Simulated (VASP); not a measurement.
# VASP 6.6.1, r²SCAN single-point calculation, LiHS (strained measured structure)

INCAR

```
PREC = Accurate
NSW = 0
ISMEAR = 0
NELM = 120
METAGGA = R2SCAN
LWAVE = .FALSE.
SIGMA = 0.01
EDIFF = 1E-7
LASPH = .TRUE.
ALGO = Normal
LCHARG = .FALSE.
ISIF = 2
IBRION = -1
LREAL = .FALSE.
ENCUT = 520
NBANDS = 19
```

KPOINTS

```
KPOINTS created by Atomic Simulation Environment
0
Gamma
4 6 6
0 0 0
```

KPOINTS_OPT

```
special points
9
Reciprocal
0.0000000000 0.0000000000 0.0000000000 1
0.0000000000 0.5000000000 -0.5000000000 1
0.0000000000 0.5060271667 -0.4939728333 1
0.0000000000 0.4939728333 0.4939728333 1
0.5000000000 0.0000000000 0.0000000000 1
0.5000000000 0.4939728333 0.4939728333 1
0.5000000000 0.5060271667 -0.4939728333 1
0.5000000000 0.5000000000 -0.5000000000 1
0.0000000000 0.5000000000 0.0000000000 1
```

POSCAR

```
Li H  S
 1.0000000000000000
     6.1093501927000000    0.0140515054000000    0.0000000000000000
     0.0064289183000000    2.7951818782000002    2.7612822589000001
    -0.0064289183000000   -2.7951818782000002    2.7612822589000001
 Li  H   S
   2   2   2
Cartesian
  3.0546750963500000  0.0070257527000000  2.7762114890106298
 -0.0000000000000000  0.0000000000000001  2.7562695282326906
  1.5445724931038447 -2.4048744142861040  3.0965402887195892
  4.5647776995961573  2.4189259196861039  3.0965402887195896
  4.5863221709437108  1.4831545063363074  4.0612676411453528
  1.5230280217562895 -1.4691030009363071  4.0612676411453528
```

VASP ran with the recommended PBE PAW datasets (20 valence electrons in the cell).

Command

```
mpirun -np 1 vasp_std
```

OSZICAR

```
N       E                     dE             d eps       ncg     rms          rms(c)
DAV:   1     0.932490927799E+02    0.93249E+02   -0.88052E+03  1786   0.101E+03
DAV:   2    -0.224668852870E+02   -0.11572E+03   -0.11087E+03  2167   0.221E+02
DAV:   3    -0.365366560790E+02   -0.14070E+02   -0.13981E+02  3274   0.605E+01
DAV:   4    -0.370967033129E+02   -0.56005E+00   -0.55737E+00  2516   0.136E+01
DAV:   5    -0.371427545475E+02   -0.46051E-01   -0.46041E-01  2716   0.299E+00    0.106E+01
DAV:   6    -0.330577843215E+02    0.40850E+01   -0.11063E+00  2279   0.611E+00    0.812E+00
DAV:   7    -0.330170258053E+02    0.40759E-01   -0.77018E-01  2152   0.423E+00    0.172E+00
DAV:   8    -0.330048415574E+02    0.12184E-01   -0.76807E-02  2187   0.136E+00    0.128E+00
DAV:   9    -0.330077400236E+02   -0.28985E-02   -0.55465E-03  2151   0.520E-01    0.415E-01
DAV:  10    -0.330077892158E+02   -0.49192E-04   -0.31464E-04  2832   0.114E-01    0.126E-01
DAV:  11    -0.330080558397E+02   -0.26662E-03   -0.36844E-04  1978   0.142E-01    0.452E-02
DAV:  12    -0.330080594483E+02   -0.36086E-05   -0.32617E-05  2853   0.334E-02    0.472E-02
DAV:  13    -0.330080564582E+02    0.29901E-05   -0.10783E-06  2357   0.680E-03    0.349E-02
DAV:  14    -0.330080531342E+02    0.33240E-05   -0.10530E-06  2032   0.827E-03    0.884E-03
DAV:  15    -0.330080523725E+02    0.76163E-06   -0.10792E-07  2067   0.219E-03    0.149E-03
DAV:  16    -0.330080526003E+02   -0.22772E-06   -0.16308E-08  1256   0.111E-03    0.233E-04
DAV:  17    -0.330080527213E+02   -0.12102E-06   -0.49029E-09  1172   0.650E-04    0.206E-04
DAV:  18    -0.330080526938E+02    0.27511E-07   -0.12095E-09  1124   0.287E-04
   1 F= -.33008053E+02 E0= -.33008053E+02  d E =-.147453E-32
       N       E                     dE             ncg
DAV:   1     0.116341502319E+03   -0.62188E+04      342
DAV:   2    -0.871747965565E+03   -0.98809E+03      409
DAV:   3    -0.990924953212E+03   -0.11918E+03      628
DAV:   4    -0.995212545408E+03   -0.42876E+01      492
DAV:   5    -0.995474394544E+03   -0.26185E+00      545
DAV:   6    -0.995477084065E+03   -0.26895E-02      500
DAV:   7    -0.995477191268E+03   -0.10720E-03      529
DAV:   8    -0.995477193043E+03   -0.17750E-05      508
DAV:   9    -0.995477193087E+03   -0.43660E-07      425
```

From OUTCAR

```
k-points           NKPTS =     47   k-points in BZ     NKDIM =     47   number of bands    NBANDS=     19

   NELECT =      20.0000    total number of electrons

   dimension x,y,z NGX =    48 NGY =   30 NGZ =   30
   dimension x,y,z NGXF=    96 NGYF=   60 NGZF=   60

  energy-cutoff  :      520.00
  volume of cell :       94.31
      direct lattice vectors                 reciprocal lattice vectors
     6.109350193  0.014051505  0.000000000     0.163684395 -0.000376474  0.000000000
     0.006428918  2.795181878  2.761282259    -0.000411424  0.178880183  0.181075295
    -0.006428918 -2.795181878  2.761282259     0.000411424 -0.178880183  0.181075295

 k-points in reciprocal lattice and weights: KPOINTS created by Atomic Simulation Env
   0.00000000  0.00000000  0.00000000       0.007
   0.25000000  0.00000000  0.00000000       0.014
   0.50000000  0.00000000  0.00000000       0.007
   0.00000000  0.16666667 -0.00000000       0.028
   0.25000000  0.16666667 -0.00000000       0.028
   0.50000000  0.16666667 -0.00000000       0.028
  -0.25000000  0.16666667 -0.00000000       0.028
  -0.00000000  0.33333333  0.00000000       0.028
   ...

 E-fermi :   0.0487

 k-point     1 :       0.0000    0.0000    0.0000
  band No.  band energies     occupation
      1     -45.6586      2.00000
      2     -45.6458      2.00000
      3     -12.7928      2.00000
      4     -12.3605      2.00000
      5      -3.3452      2.00000
      6      -3.3273      2.00000
      7      -2.1549      2.00000
      8      -0.6922      2.00000
      9      -0.6704      2.00000
     10      -0.0322      2.00000
     11       3.9387      0.00000
     12       4.2060      0.00000
     13       5.7143      0.00000
     14       5.8653      0.00000
     15       8.6143      0.00000
     16       8.6306      0.00000
     17      10.4074      0.00000
     18      11.5681      0.00000
     19      12.6291      0.00000

 k-point     2 :       0.2500    0.0000    0.0000
  band No.  band energies     occupation
      1     -45.6582      2.00000
      2     -45.6463      2.00000
      3     -12.7337      2.00000
      4     -12.4282      2.00000
      5      -3.3346      2.00000
      6      -3.3216      2.00000
      7      -1.9163      2.00000
      8      -0.7113      2.00000
      9      -0.6866      2.00000
     10      -0.4567      2.00000
     11       4.1598      0.00000
     12       4.2987      0.00000
     13       5.7990      0.00000
     14       6.1043      0.00000
     15       8.9650      0.00000
     16       9.0029      0.00000
     17       9.4183      0.00000
     18      10.6175      0.00000
     19      11.9084      0.00000

 k-point     3 :       0.5000    0.0000    0.0000
  band No.  band energies     occupation
      1     -45.6576      2.00000
      2     -45.6467      2.00000
      3     -12.5894      2.00000
      4     -12.5810      2.00000
      5      -3.3209      2.00000
      6      -3.3187      2.00000
      7      -1.2796      2.00000
      8      -1.2741      2.00000
      9      -0.7058      2.00000
     10      -0.7041      2.00000
     11       4.3479      0.00000
     12       4.3501      0.00000
     13       6.1679      0.00000
     14       6.1853      0.00000
     15       9.1272      0.00000
     16       9.1368      0.00000
     17       9.6714      0.00000
     18       9.6862      0.00000
     19      10.9756      0.00000

 k-point     4 :       0.0000    0.1667   -0.0000
  band No.  band energies     occupation
      1     -45.6585      2.00000
      2     -45.6457      2.00000
      3     -12.7127      2.00000
      4     -12.3179      2.00000
      5      -3.8994      2.00000
      6      -3.2982      2.00000
      7      -2.0322      2.00000
      8      -1.1947      2.00000
      9      -0.6347      2.00000
     10      -0.1713      2.00000
     11       4.2488      0.00000
     12       4.9664      0.00000
     13       6.0893      0.00000
     14       6.5774      0.00000
     15       8.3960      0.00000
     16       8.8593      0.00000
     17      10.4086      0.00000
     18      10.8619      0.00000
     19      11.2321      0.00000

 k-point     5 :       0.2500    0.1667   -0.0000
  band No.  band energies     occupation
      1     -45.6581      2.00000
      2     -45.6462      2.00000
      3     -12.6599      2.00000
      4     -12.3769      2.00000
      5      -3.9182      2.00000
      6      -3.2920      2.00000
      7      -1.8229      2.00000
      8      -1.2287      2.00000
      9      -0.6454      2.00000
     10      -0.4280      2.00000
     11       4.3499      0.00000
     12       5.1786      0.00000
     13       6.1794      0.00000
     14       6.7355      0.00000
     15       8.4487      0.00000
     16       8.9982      0.00000
     17       9.6040      0.00000
     18      10.0596      0.00000
     19      11.1620      0.00000

 k-point     6 :       0.5000    0.1667   -0.0000
  band No.  band energies     occupation
      1     -45.6575      2.00000
      2     -45.6466      2.00000
      3     -12.5453      2.00000
      4     -12.4980      2.00000
      5      -3.9290      2.00000
      6      -3.2857      2.00000
      7      -1.5691      2.00000
      8      -1.1950      2.00000
      9      -0.8021      2.00000
     10      -0.6518      2.00000
     11       4.4382      0.00000
     12       5.3530      0.00000
     13       6.3993      0.00000
     14       7.0939      0.00000
     15       8.1869      0.00000
     16       8.5148      0.00000
     17       9.2649      0.00000
     18      10.2652      0.00000
     19      10.7575      0.00000

 k-point     7 :      -0.2500    0.1667   -0.0000
  band No.  band energies     occupation
      1     -45.6580      2.00000
      2     -45.6462      2.00000
      3     -12.6580      2.00000
      4     -12.3792      2.00000
      5      -3.9127      2.00000
      6      -3.2919      2.00000
      7      -1.8353      2.00000
      8      -1.2261      2.00000
      9      -0.6457      2.00000
     10      -0.4241      2.00000
     11       4.3516      0.00000
     12       5.1836      0.00000
     13       6.1675      0.00000
     14       6.7357      0.00000
     15       8.4434      0.00000
     16       9.0004      0.00000
     17       9.6130      0.00000
     18      10.0757      0.00000
     19      11.1776      0.00000

 k-point     8 :      -0.0000    0.3333    0.0000
  band No.  band energies     occupation
      1     -45.6583      2.00000
      2     -45.6455      2.00000
      3     -12.5402      2.00000
      4     -12.2297      2.00000
      5      -4.8209      2.00000
      6      -3.2158      2.00000
      7      -2.0157      2.00000
      8      -1.6964      2.00000
      9      -0.5442      2.00000
     10      -0.5430      2.00000
     11       4.6145      0.00000
     12       6.0445      0.00000
     13       7.3034      0.00000
     14       7.8863      0.00000
     15       8.2113      0.00000
     16       9.3835      0.00000
     17       9.8376      0.00000
     18       9.9153      0.00000
     19      10.1227      0.00000

 k-point     9 :       0.2500    0.3333   -0.0000
  band No.  band energies     occupation
      1     -45.6578      2.00000
      2     -45.6460      2.00000
      3     -12.5089      2.00000
      4     -12.2617      2.00000
      5      -4.8606      2.00000
      6      -3.2134      2.00000
      7      -2.1708      2.00000
      8      -1.4205      2.00000
      9      -0.5654      2.00000
     10      -0.5434      2.00000
     11       4.6107      0.00000
     12       6.2404      0.00000
     13       7.2776      0.00000
     14       7.6215      0.00000
     15       8.4196      0.00000
     16       8.7846      0.00000
     17       9.1626      0.00000
     18      10.2737      0.00000
     19      10.4410      0.00000

 k-point    10 :       0.5000    0.3333   -0.0000
  band No.  band energies     occupation
      1     -45.6574      2.00000
      2     -45.6464      2.00000
      3     -12.4618      2.00000
      4     -12.3099      2.00000
      5      -4.8953      2.00000
      6      -3.2114      2.00000
      7      -2.2759      2.00000
      8      -1.1144      2.00000
      9      -0.6768      2.00000
     10      -0.5435      2.00000
     11       4.6142      0.00000
     12       6.7367      0.00000
     13       6.9108      0.00000
     14       7.5631      0.00000
     15       8.1641      0.00000
     16       8.5460      0.00000
     17       9.0341      0.00000
     18       9.9752      0.00000
     19      10.4956      0.00000

 ...

  Total       -0.1388259     -0.2101010     -0.1650456      0.0018326      0.0000000      0.0000000
  in kB       -2.3585087     -3.5693987     -2.8039552      0.0311345      0.0000000      0.0000000
  external PRESSURE =      -2.9106208 kB  Pullay stress =       0.0000000 kB

 POSITION                                       TOTAL-FORCE (eV/Angst)
 -----------------------------------------------------------------------------------
      3.05468      0.00703      2.77621         0.000000      0.000000      0.026068
      0.00000      0.00000      2.75627         0.000000      0.000000     -0.019362
      1.54457     -2.40487      3.09654         0.000170      0.027640      0.026946
      4.56478      2.41893      3.09654        -0.000170     -0.027640      0.026946
      4.58632      1.48315      4.06127        -0.003649      0.025395     -0.030299
      1.52303     -1.46910      4.06127         0.003649     -0.025395     -0.030299
 -----------------------------------------------------------------------------------
    total drift:                                0.000000      0.000002      0.014421

  FREE ENERGIE OF THE ION-ELECTRON SYSTEM (eV)
  ---------------------------------------------------
  free  energy   TOTEN  =       -33.0080526938 eV

  energy  without entropy=      -33.0080526938  energy(sigma->0) =      -33.00805269
```

```json
{
 "gap between bands v and c": "3.97 eV",
 "least direct gap": "3.97 eV",
 "pressure": "-0.3 GPa",
 "largest force": "0.04 eV/Å"
}
```

Band v is the last that the valence electrons fill when counted band by band, and c is the next.

The run took about 3.8 min on one core of a shared host (Intel Xeon Platinum 8488C) and held 0.27 GiB at most.
